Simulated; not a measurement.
Co₂N: predicting SCF behaviour

System: Co₂N, a measured crystal structure (space group Pnnm); the cell holds 6 atoms. The computed pressure is over 10 GPa in size, so the cell is far from the computed equilibrium volume (the chosen U may not suit it). Source: COD entry 1528414; it may be a high-temperature, high-pressure or metastable form.

```
CELL_PARAMETERS angstrom
4.34430 0.00000 0.00000
0.00000 4.60560 0.00000
0.00000 0.00000 2.85350
ATOMIC_POSITIONS crystal
Co 0.73900 0.67500 0.00000
Co 0.23900 0.82500 0.50000
Co 0.26100 0.32500 0.00000
Co 0.76100 0.17500 0.50000
N 0.00000 0.00000 0.00000
N 0.50000 0.50000 0.50000
```

Numbers behind element symbols give the atom's place in this list.

These are results of DFT, PBE+U, PAW, plane waves, scalar-relativistic (development build ahead of 0.2.0), not measurements.

```
Hubbard term (Dudarev form) : U − J = 3.32 eV on Co d, on Löwdin-orthonormalised all-electron atomic orbitals
Plane-wave cutoff           : 420 eV
k-point mesh                : 5×5×8 (Γ-centred)
Occupations                 : Fermi–Dirac smearing, 0.05 eV
Spin                        : collinear, starting moments Co1 3.00, Co2 3.00, Co3 3.00, Co4 3.00 μB
```

Site moments are integrals over atomic spheres and don't add up to the total.

The starting density is a sum of atomic densities. β is the mixing step of the charge; the magnetisation has a step of its own, which the program sets unless it is named.

A static U favours moments and orbital order; the result depends on U and need not be the measured state. Only one magnetic start was run, with no search, so the state need not be the lowest.

Default run: converged in 42 iterations, ferromagnetic, site moments Co1 1.90, Co2 1.90, Co3 1.90, Co4 1.90, N5 0.23, N6 0.23 μB, total 8.58 μB per cell, no gap on the k-mesh. The search for lower states is off, and runs that name a mixer don't switch to direct minimisation.

Change to direct minimisation (limit 150 iterations). Does it converge, and to what?

Converged in 21 iterations: a free energy 12.5 meV/atom lower (another state), forces change by up to 0.334 eV/Å, pressure 28.8 GPa against 26.8.

Outcome with cutoff 30 eV (limit 50 iterations)?

Input refused. inconsistent input (basis.ecutwfc, kpoints): the smallest per-k basis holds n_pw = 18 plane waves (k-point 3, counted from 0 among those solved) but the deck needs at least 45 band(s) per channel, and no run solves more bands than the smallest per-k basis has plane waves [...]

What happens with fixed occupations (limit 50 iterations)?

Input refused. inconsistent input (scf.occupations.method, magnetization): a σ = 0 step fill (method: fixed, or a smearing width below the step floor) with no hard lock on the total moment puts the same N_el/2 bands in each spin channel, which gives a total moment of zero, but the starting moments sum to +12.0000 μB; [...]

Launched as:
```sh
dft run input.yaml --threads 2 --pin off --max-ram 5120MiB --backend cpu --events-out ev --progress --plain --runs-dir out
```

Machine: 2 threads of Arm Neoverse V1, with other jobs on the host.

About how long does the default run take there, and how much memory does it need?

35 s, 0.54 GiB (42 iterations, 45 k-points after symmetry).
